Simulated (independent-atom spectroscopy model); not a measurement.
Calculated for a thin film: kinematic factor at the mean atomic weight, Rutherford cross section in the laboratory frame with L'Ecuyer screening, area = atoms × cross section. Energy loss, isotope splitting and nuclear resonances are left out, resolution is ideal, and atoms about as light as the ion give no peak. Conditions: 2.3 MeV ⁴He ions, scattering angle 160°.

Question: Which composition gives this spectrum?

```tsv
energy (keV)	relative intensity
508	1.2
599	1.8
2057	100.0
```

In this model the signal per atom, relative to the largest, is 0.00589 for the peak at 508, 0.00897 for the peak at 599, 1.00 for the peak at 2057.

A. La₂B₂C
B. La₂B₂C₃
C. LaB₂C₂
D. La₂B₃C

Answer: C. Assignments: 508 B, 599 C, 2057 La. Intensity over signal per atom gives B 1.2/0.00589 ≈ 200, C 1.8/0.00897 ≈ 200, La 100.0/1.00 ≈ 100, in the ratio 2 : 2 : 1.
